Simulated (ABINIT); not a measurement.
Crystal: ZrSeS.

```xyz
3
Lattice="3.7500 0.0000 0.0000 -1.8750 3.2476 0.0000 0.0000 0.0000 6.2348" Properties=species:S:1:pos:R:3 pbc="T T T"
Zr    0.0000    0.0000    0.0780
Se    1.8750    1.0825    4.6972
S     0.0000    2.1651    1.4596
```

The cell comes from a database or a generator and needn't be the stable form of this composition.

Program: ABINIT 10.8.3 (patched build). Alike in all runs: task band structure; no spin polarisation; cell as given; k mesh 8 × 8 × 5; smearing fermi-dirac 0.05 eV.

Question: Order these runs on this cell by their pressure, lowest first.
A. level PBEsol; potentials or basis JTH PAW PBE v2.0; cutoff (eV) 544; fine-grid cutoff 1088.46 eV
B. level r2SCAN; potentials or basis JTH PAW PBE v2.0; cutoff (eV) 653; fine-grid cutoff 1251.72 eV
C. level LDA; potentials or basis JTH PAW LDA v2.0; cutoff (eV) 544; fine-grid cutoff 1088.46 eV

Answer: C (-4.5 GPa), A (-2.5 GPa), B (-0.2 GPa).

Caveats: the PAW data sets were made with another functional, which shifts forces and pressure a little (some runs); this functional lacks dispersion, which binds the layers, so the pressure and a relaxed spacing across them are unreliable (some runs).

Runs at the PBE level aren't shown here.

Wall times with 3 atoms in the input: LDA band structure, 85 s; PBEsol band structure, 1.8 min; r2SCAN band structure, 5.9 min. They ran on one thread of Intel Xeon Platinum 8488C (Sapphire Rapids). Launch command: `abinit run.abi > log 2>&1`. This isn't a like-for-like benchmark. The hosts were shared, so the times are rough.
